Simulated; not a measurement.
SiRu:

```xyz
2
Lattice="2.9161 0.0000 0.0000 0.0000 2.9161 0.0000 0.0000 0.0000 2.9161" Properties=species:S:1:pos:R:3 pbc="T T T"
Ru    0.0000    0.0000    0.0000
Si    1.4581    1.4581    1.4581
```

The cell comes from a database or a generator and needn't be the stable form of this composition.

| Quantity | Value |
| --- | --- |
| Program | unnamed code |
| Task | relaxation of cell and atoms |
| Functional | LDA |
| Potentials or basis | built-in PAW |
| Cutoff | 420 eV (not typed: the program's choice for these potentials) |
| k mesh | 9 × 9 × 9 |
| Occupations | fermi-dirac, width 0.05 eV |
| Spin | no spin polarisation |

At the start: volume 12.40 Å³/atom.

Q: Where does the relaxation end?

A: It ends after 6 steps and the volume is 12.12 Å³/atom (-2.2 %); space group Pm-3m (No. 221, to 0.05 Å).

The path:
```
step  energy change (eV)  largest force (eV/Å)  volume (Å³)
   1              0.0000                0.0000        24.80
   2             -0.0107                0.0000        24.14
   3             -0.0111                0.0000        24.25
   4             -0.0109                0.0000        24.25
   5             -0.0109                0.0000        24.25
   6             -0.0109                0.0000        24.25
```

Final structure:
```
Ru Si
1.0
     2.89436    0.00000    0.00000
     0.00000    2.89436    0.00000
     0.00000    0.00000    2.89436
Ru Si
1 1
Cartesian
  0.0000 0.0000 0.0000
  1.4472 1.4472 1.4472
```

Caveat: the plane-wave basis is chosen anew once the cell has moved, so the energies of steps on either side of that aren't comparable; the PAW data sets come from PBE, with cores solved anew for the run's functional, which leaves a small shift of forces and pressure.

Time and hardware: the LDA cell relaxation behind this (2 atoms in its input) took 4 s on 2 threads of Intel Xeon Platinum 8259CL (Skylake/Cascade Lake), with a peak memory of 0.35 GiB. Command: `dft run input.yaml --threads 2 --pin off --max-ram 5632MiB --backend cpu --events-out ev --progress --plain --runs-dir out`. The host was shared, and the program was a development build.
